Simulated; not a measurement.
# How much do the gradients of TeF4 with sulfur replacing F depend on the method?

Cell: a supercell of TeF4 (space group P2_12_12_1) built from a Materials Project structure (computed, not necessarily an observed phase), with the ions relaxed around the defect (PBE).

```xyz
40
Lattice="0.0000 6.1910 9.3171 5.2724 0.0000 9.3171 5.2724 6.1910 0.0000" Properties=species:S:1:pos:R:3 pbc="T T T"
Te    6.2414    6.1919   15.0654
Te    5.9453    6.1346    5.7153
Te    1.8450    6.1923   10.4467
Te    6.8951    6.2157   10.4792
Te    3.4406    3.1114    3.5279
Te    8.7961    9.2828   12.8936
Te    4.4098    2.9249    8.1412
Te    4.4851    9.4322    8.1636
F     3.7189    1.2591    8.8441
F     3.5199    7.9197    8.8149
S     4.9899    5.4907    9.5694
F     5.5833   11.4386    9.6924
F     2.7727    3.7449    8.7430
F     8.3057    4.2593    8.9171
F     7.3898    4.0826   11.6325
F     7.5478   10.5690   11.5325
F     5.9979    6.3858    2.6373
F     6.1770    6.4782   12.2699
F     2.0016    5.8880    7.3127
F     7.0867    5.8245    7.1710
F     3.3770    2.4910    6.6089
F     8.6519    9.2725   15.9587
F     2.1671    0.8882    4.9661
F     7.8919    7.0406   14.4792
F     5.6126    7.9576    7.0591
F     5.8963    7.9637   16.2561
F     4.5179    9.4884   11.3087
F     4.7017    3.4001   11.4638
F     5.0829    8.5360   13.6055
F     5.0499    8.4392    4.4210
F     1.6710    4.4515    5.2402
F     6.7258    4.5633    4.9542
F     3.0849    7.3801   11.6984
F     8.6087    7.5768   11.8362
F     4.1028    4.8650    3.9896
F     4.2712    4.7991   13.5555
F     4.7304    4.6393    6.7483
F    10.1393   11.3125   16.3057
F     1.0150    1.6657    0.5484
F     6.4500    8.0815   10.1118
```

Sites (sets of like atoms) are named by element and the number of their first atom in this list.

First run. The numbers come from a DFT calculation (PBE, plane waves and PAW, scalar-relativistic, 420 eV cutoff, Γ-centred 3×3×3 k-points, Fermi–Dirac smearing 0.01 eV, cell charge -1).

```
site  atom  V_zz (10²¹ V/m²)     η
 Te1     1             -36.3  0.08
 Te2     2             -40.6  0.04
 Te3     3             -35.4  0.03
 Te4     4             -64.9  0.19
 Te5     5             -36.1  0.37
 Te6     6             -38.5  0.43
 Te7     7             -35.4  0.14
 Te8     8             -38.7  0.09
   S    11             16.28  0.02
 F13    13             15.53  0.02
 F20    20             18.66  0.02
 F21    21             17.96  0.02
 F25    25             13.92  0.15
 F28    28             18.70  0.12
```

Second run. The same atoms and settings, except that the functional is r2SCAN and the cutoff is 500 eV.

Question: Given the first result, estimate the second.

Answer: 

```
site  atom   V_zz     η  change of V_zz
 Te1     1  -40.1  0.07           -3.84
 Te2     2  -44.2  0.03           -3.63
 Te3     3  -39.1  0.02           -3.71
 Te4     4  -68.7  0.21           -3.78
 Te5     5  -39.9  0.33           -3.82
 Te6     6  -42.3  0.39           -3.79
 Te7     7  -38.8  0.12           -3.36
 Te8     8  -42.4  0.07           -3.66
   S    11  16.69  0.01           +0.41
 F13    13  15.99  0.04           +0.46
 F20    20  19.16  0.01           +0.50
 F21    21  18.45  0.01           +0.49
 F25    25  14.00  0.16           +0.08
 F28    28  19.13  0.12           +0.43
```

The largest change of V_zz is on Te1, from -36.3 to -40.1. In per cent, |V_zz| changes by +6 to +11 on Te, +1 to +3 on F, +3 on S (all sites that start above 0.5). The table leaves out 26 of the 40 sites, with |V_zz| up to 19.46; their tensors move by 0.47 at most along any direction. The statements above cover all sites.

The defect repeats with the cell of 40 atoms, so it feels its images: sites between two images don't show the values beside a lone defect, and zeros or small values of η there can come from the images' arrangement. F and Te carry a gradient in the pure host already, so the values there aren't the defect's effect alone. A uniform background compensates the cell's charge. Without spin–orbit coupling the gradients at and beside Te can be off by some per cent, at some sites by more.

Of two timed runs behind this (inputs of 40 atoms), the shorter needed 3.9 min of wall time and the longer 16 min, on 4 threads of Intel Xeon at 2.7 GHz. Launch command: `dft run input.yaml --threads 4 --pin off --max-ram 8192MiB --backend cpu --events-out ev --progress --plain --runs-dir out`. The machines were shared, and the program was a development build.
